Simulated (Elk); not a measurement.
One run on GdTl (Pm-3m): spin–orbit coupling with moments along z; Kerr spectrum broadened by 0.4 eV

Theory: DFT, LDA (Perdew-Wang), all-electron APW+lo, Dirac cores, scalar-relativistic bands with second-variational spin-orbit coupling in Elk 11.2.3 with local patches.

Command: `OMP_NUM_THREADS=2 elk`

```
tasks
  0
  15

xctype
  3

rgkmax
  7.5

gmaxvr
  14.0

lmaxapw
  9

lmaxo
  7

lmaxi
  2

nrmtscf
  1.5

nempty
  14

epspot
  1e-06

epsengy
  1e-05

maxscl
  160

lradstp
  4

swidth
  0.0029399

reducebf
  0.5

spinpol
  .true.

cmagz
  .true.

spinorb
  .true.

sppath
  './'

avec
  7.20659312500 0.00000000000 0.00000000000
  0.00000000000 7.20659312500 0.00000000000
  0.00000000000 0.00000000000 7.20659312500

atoms
  2
  'Gd.in'
  1
  0.000000000000 0.000000000000 0.000000000000   0.00000 0.00000 -0.50000
  'Tl.in'
  1
  0.500000000000 0.500000000000 0.500000000000   0.00000 0.00000 0.00000

ngridk
  7 7 7

wplot
  90 100 1
  0 0.33
```

Muffin-tin radii in the species files: Gd 2.80, Tl 2.80 bohr. Elk works in atomic units; in this build a moment starts against its seed field.

Run 2 in the same folder changes elk.in so:

```diff
 tasks
-  0
+  1
   15
+  120
 
 epspot
-  1e-06
+  0.0001
 
 epsengy
-  1e-05
+  0.001
 
 maxscl
-  160
+  25
 
 ngridk
-  7 7 7
+  10 10 10
```

Run 3 in the same folder changes elk.in so:

```diff
 tasks
-  1
-  15
-  120
+  122
 
 swidth
-  0.0029399
+  0.0147
 
 spinorb
+  .true.
+
+intraband
   .true.
```

LSJ.OUT:

```
Expectation values are computed only over the muffin-tin

Species : 1 (Gd)
 atom : 1
  L :  -0.9106104601E-18  0.3917479769E-18  0.3585601003    
  S :  -0.3588454900E-19 -0.4551070505E-19   3.435047377    
  J :  -0.9464950091E-18  0.3462372718E-18   3.793607477    

Species : 2 (Tl)
 atom : 1
  L :   0.2975514173E-18  0.6182626594E-18  0.2984408417E-02
  S :   0.1148556436E-20 -0.4598297025E-20 -0.3225332280E-02
  J :   0.2986999737E-18  0.6136643624E-18 -0.2409238628E-03
```

PLASMA_11.OUT:

```
  0.1409426159     : plasma frequency
```

INFO.OUT of the last self-consistent run, last loops:

```


┌─────────────────┐
│ Loop number : 7 │
└─────────────────┘

Energies :
 Fermi                       :     0.25126376540938
 sum of occupied eigenvalues :     -19457.952550266
 electron kinetic            :      35784.788631788
 core electron kinetic       :      35339.962603583
 Coulomb                     :     -66721.738693861
 Coulomb potential           :     -54428.154854085
 nuclear-nuclear             :     -2674.7417751457
 electron-nuclear            :     -73717.976051572
 Hartree                     :      9670.9791328572
 Madelung                    :     -39507.661266818
 xc potential                :     -813.99088746040
 xc effective B-field        :    -0.59545641474708
 external B-field            :      0.0000000000000
 exchange                    :     -598.80988583467
 correlation                 :     -14.862769221362
 electron entropic           :    -0.25179920982075E-02
 total energy                :     -31550.625235121
 (external B-field energy excluded from total)

Density of states at Fermi energy :    77.33951977
 (states/Hartree/unit cell)

Estimated indirect band gap :   0.1371524338E-02
 from k-point 105 to k-point 59
Estimated direct band gap   :   0.4224738486E-02
 at k-point 60

Charges :
 core                        :    108.0000000
 valence                     :    37.00000000
 interstitial                :    3.153178455
 muffin-tins (core leakage)
  species : 1 (Gd)
   atom 1                    :    62.01269906     (  0.9781938914E-05)
  species : 2 (Tl)
   atom 1                    :    79.83412249     (  0.3548352558E-04)
 total in muffin-tins        :    141.8468215
 total calculated charge     :    144.9998561
 total charge                :    145.0000000
 error                       :   0.1438853608E-03

Moments :
 interstitial                :   0.1901220101
 muffin-tins
  species : 1 (Gd)
   atom 1                    :    6.869327374
  species : 2 (Tl)
   atom 1                    :  -0.6439297647E-02
 total in muffin-tins        :    6.862888077
 total moment                :    7.053010087

RMS change in Kohn-Sham potential (target) :   0.4118730156E-04 (  0.1000000000E-03)
Absolute change in total energy (target)   :   0.8826642043E-03 (  0.1000000000E-02)

Convergence targets achieved

┌─────────────────┐
│ Loop number : 8 │
└─────────────────┘

Energies :
 Fermi                       :     0.25125830939617
 sum of occupied eigenvalues :     -19457.953315122
 electron kinetic            :      35784.788854572
 core electron kinetic       :      35339.962715323
 Coulomb                     :     -66721.738653401
 Coulomb potential           :     -54428.154688182
 nuclear-nuclear             :     -2674.7417751457
 electron-nuclear            :     -73717.976144049
 Hartree                     :      9670.9792657942
 Madelung                    :     -39507.661309310
 xc potential                :     -813.99203116752
 xc effective B-field        :    -0.59545483733624
 external B-field            :      0.0000000000000
 exchange                    :     -598.80988769030
 correlation                 :     -14.862769831946
 electron entropic           :    -0.25180455105310E-02
 total energy                :     -31550.624974396
 (external B-field energy excluded from total)

Density of states at Fermi energy :    77.34013355
 (states/Hartree/unit cell)

Estimated indirect band gap :   0.1367812162E-02
 from k-point 105 to k-point 59
Estimated direct band gap   :   0.4217635478E-02
 at k-point 60

Charges :
 core                        :    108.0000000
 valence                     :    37.00000000
 interstitial                :    3.153180263
 muffin-tins (core leakage)
  species : 1 (Gd)
   atom 1                    :    62.01270015     (  0.9781955590E-05)
  species : 2 (Tl)
   atom 1                    :    79.83411959     (  0.3548348450E-04)
 total in muffin-tins        :    141.8468197
 total calculated charge     :    144.9998561
 total charge                :    145.0000000
 error                       :   0.1438776608E-03

Moments :
 interstitial                :   0.1900316773
 muffin-tins
  species : 1 (Gd)
   atom 1                    :    6.869271072
  species : 2 (Tl)
   atom 1                    :  -0.6449700535E-02
 total in muffin-tins        :    6.862821371
 total moment                :    7.052853049

┌──────────────────────────────┐
│ Self-consistent loop stopped │
└──────────────────────────────┘

Wrote STATE.OUT
```

Site moments (μB): Gd1 6.87, Tl2 -0.01. Cell moment 7.05 μB.

Elk makes no search for lower states. An unnamed-code run of the same cell ends with similar spin moments, but no second code checked the orbital moments or the optical spectrum, which moves with the basis, the empty states and the mesh. Without U a semilocal functional puts the f levels too near the Fermi level, which can change moments and the order of magnetic states; site and cell moments are spin moments. With open f shells a run can end in a state that isn't the lowest. Elk adds the coupling by second variation, which makes splittings of heavy p states low. These are results for the start and cell typed. The real compound can order otherwise, in a larger cell, or not at all, since semilocal functionals at zero temperature often overstate magnetism.

It took 3.1 min on 2 threads of AMD EPYC 7R43 64-Core Processor (Zen 3), with other jobs on the host, peak memory 0.2 GiB.
